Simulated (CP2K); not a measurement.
**CaIn: single point with PBE**

Crystal: CaIn.

```
In Ca
1.0
     3.84337    0.00000    0.00000
     0.00000    3.84337    0.00000
     0.00000    0.00000    3.84337
In Ca
1 1
Direct
  0.50000 0.50000 0.50000
  0.00000 0.00000 0.00000
```

The cell comes from a database or a generator and needn't be the stable form of this composition.

```json
{
 "Program": "CP2K 2026.2",
 "Task": "single point",
 "Functional": "PBE",
 "Potentials or basis": "POTENTIAL_UZH In GTH-PBE-q13, Ca GTH-PBE-q10; TZVP-MOLOPT-PBE-GTH basis",
 "Density cutoff": "6123 eV",
 "k mesh": "7 × 7 × 7",
 "Occupations": "gaussian, width 0.1 eV",
 "Spin": "no spin polarisation"
}
```

```
Pressure               : 0.7 GPa
Band gap on the k mesh : none (metal or under the smearing width)
Mulliken charges       : In -0.33; Ca +0.33 e
```

Levels at points of the mesh, in eV from the Fermi level:
| k point | band 7 | band 8 | band 9 | band 10 | band 11 | band 12 | band 13 | band 14 | band 15 | band 16 |
| --- | --- | --- | --- | --- | --- | --- | --- | --- | --- | --- |
| (0.00, 0.00, 0.00) | -14.14 | -14.14 | -14.14 | -7.21 | 1.47 | 1.47 | 3.19 | 3.19 | 3.19 | 4.47 |

Wall time 37 s on 1 thread of Arm Neoverse V1 (shared host), peak memory 0.32 GiB.

Caveat: Mulliken charges move with the basis; the basis of atomic orbitals isn't converged, which shifts pressures, moduli and gaps.
